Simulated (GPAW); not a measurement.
CaCl2:

```
CELL_PARAMETERS angstrom
6.40524 0.00000 0.00000
0.00000 6.40524 0.00000
0.00000 0.00000 4.18433
ATOMIC_POSITIONS crystal
Ca 0.00000 0.00000 0.00000
Ca 0.50000 0.50000 0.50000
Cl 0.19680 0.80320 0.50000
Cl 0.30320 0.30320 0.00000
Cl 0.80320 0.19680 0.50000
Cl 0.69680 0.69680 0.00000
```

The cell comes from a database or a generator and needn't be the stable form of this composition.

| Quantity | Value |
| --- | --- |
| Program | GPAW 26.7.0 |
| Task | relaxation of cell and atoms |
| Functional | BLYP |
| Potentials or basis | PAW data sets generated in the run's folder for this functional |
| Cutoff | 600 eV |
| Basis | pw |
| k mesh | 3 × 3 × 5 |
| Occupations | fermi-dirac, width 0.05 eV |
| Spin | no spin polarisation |

At the start: pressure 1.9 GPa; volume 28.61 Å³/atom.

Q: How do energy, volume and symmetry change on relaxing?

A: Over 9 steps the energy falls by 10.3 meV/atom and the volume is 30.24 Å³/atom (+5.7 %); space group P4_2/mnm (No. 136, to 0.05 Å).

The path:
| step | energy change (eV) | largest force (eV/Å) | pressure (GPa) | volume (Å³) |
| --- | --- | --- | --- | --- |
| 1 | 0.0000 | 0.0335 | 1.91 | 171.67 |
| 2 | -0.0052 | 0.0277 | 1.81 | 172.09 |
| 3 | -0.0580 | 0.0619 | 0.15 | 180.18 |
| 4 | -0.0589 | 0.0626 | 0.05 | 180.77 |
| 5 | -0.0598 | 0.0559 | -0.04 | 181.28 |
| 6 | -0.0610 | 0.0351 | -0.10 | 181.79 |
| 7 | -0.0617 | 0.0086 | -0.09 | 181.86 |
| 8 | -0.0617 | 0.0048 | -0.03 | 181.60 |
| 9 | -0.0616 | 0.0061 | 0.00 | 181.44 |

Final structure:
```xyz
6
Lattice="6.5309 0.0000 0.0000 0.0000 6.5309 0.0000 0.0000 0.0000 4.2538" Properties=species:S:1:pos:R:3 pbc="T T T"
Ca    0.0000    0.0000    0.0000
Ca    3.2654    3.2654    2.1269
Cl    1.2805    5.2504    2.1269
Cl    1.9849    1.9849    0.0000
Cl    5.2504    1.2805    2.1269
Cl    4.5459    4.5459    0.0000
```

Caveat: the real-space grid changes only in steps as the cell moves.

The BLYP cell relaxation behind this (6 atoms in its input) took 7.2 min of wall time on one thread of Arm Neoverse V2. The host was shared with other jobs.
